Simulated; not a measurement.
## Eu on a Hf site in HfO2, calculated

All numbers are calculated (PBE+U (Eu 6 eV), collinear spin, no spin-orbit coupling; PAW set soft_2, 420 eV, k-mesh 2×2×2 shifted by half a step), not measured. The host itself was relaxed with PBE.

The relaxed host crystal (Kohn–Sham gap 4.04 eV over the whole zone):

```xyz
12
Lattice="5.1609 0.0000 -0.0054 0.0000 5.2121 0.0000 -0.8931 0.0000 5.2769" Properties=species:S:1:pos:R:3 pbc="T T T"
Hf    0.7904    2.3823    3.7365
Hf    3.0309    4.9883    4.1734
Hf    3.4774    2.8299    1.5350
Hf    1.2369    0.2238    1.0981
O     1.4459    3.8715    5.1513
O     2.3753    1.2654    2.7587
O     2.8219    1.3406    0.1203
O     1.8925    3.9467    2.5128
O     0.0352    1.7130    1.8382
O     4.6791    4.3190    0.7949
O     4.2326    3.4992    3.4333
O    -0.4113    0.8931    4.4767
```

Supercell of 24 atoms, rows of the matrix [[1,0,1],[-1,1,0],[-1,-1,0]] times the cell vectors; Eu on a Hf site at (0.276, 0.457, 0.708) in fractions of the cell above. Atoms are relaxed at the host's cell; charged cells sit in a uniform background. The cell loses 1 of its 8 Hf, so this is a heavily doped crystal.

Distances from the Eu atom (Å), by shell of the perfect crystal:

```
shell      perfect crystal             charge 0            charge -1            charge -2
  2 O  2.06 (2.05 to 2.07)                 2.21                 2.21                 2.29
  3 O  2.16 (2.15 to 2.17)  2.31 (2.27 to 2.35)  2.31 (2.27 to 2.35)  2.40 (2.33 to 2.46)
  2 O                 2.27  2.36 (2.35 to 2.38)  2.36 (2.35 to 2.38)  2.43 (2.42 to 2.44)
```

```json
{"charge": "0", "moment of the cell (μB)": "5.50", "moment on Eu (μB)": "5.80", "4f electrons on Eu": "6.2", "gap of the cell on the mesh (eV)": "0.00", "carriers": "in a band of the host or near its edge"}
{"charge": "-1", "moment of the cell (μB)": "6.00", "moment on Eu (μB)": "5.81", "4f electrons on Eu": "6.2", "gap of the cell on the mesh (eV)": "2.29", "carriers": "none in the bands"}
{"charge": "-2", "moment of the cell (μB)": "7.00", "moment on Eu (μB)": "6.58", "4f electrons on Eu": "7.0", "gap of the cell on the mesh (eV)": "1.98", "carriers": "none in the bands"}
```

On this mesh the host's own supercell has a gap of 4.31 eV.

The moment on Eu matches Eu3+ (4f6) at charge -1. At charge 0 the moment on Eu stays as at -1, so the hole isn't in its 4f shell. At charge 0 a carrier lies in a band of the host or at its edge (levels aligned by the semicore states), so it isn't shown to be bound to the defect (semilocal functionals spread carriers too far and can miss a bound one), and no level is taken from that state.

No formation energy is given, since the elements' reference energies were found without the U used here.

Charge-transition levels, with point-charge and potential-alignment terms: (-1/-2) lies 2.82 eV above the valence band top. Lowest charge for a Fermi level at mid gap: -1, at the conduction band bottom: -2 (among the charges 0, -1, -2).

Caveats: open f or d shells may hold a state above the lowest; at charge 0: bands were filled unevenly over the k points at some point of the run; semilocal functionals make gaps too small, which shifts levels too; small supercell, so energies and levels can be off by tenths of an eV; only one start was made, so other minima are possible; the program doubts the potential alignment, as is usual in cells this small.

Timing: 8 of the runs behind this took 3 s to 3.5 min of wall time each (median 54 s), on 8 threads of Arm Neoverse V1. Among them: PBE single point (24 atoms), 3 s; PBE cell relaxation (2 runs, 12 atoms), 27 to 29 s each; PBE+U relaxation (3 runs, 24 atoms), 78 s to 2.2 min each; PBE phonon run, 3.5 min. Launch command: `dft run input.yaml --threads 8 --pin off --max-ram 16384MiB --backend cpu --events-out ev --progress --plain --runs-dir out`. The times give a sense of scale, and aren't a controlled comparison. The machines were shared with other jobs. The program was a development build.
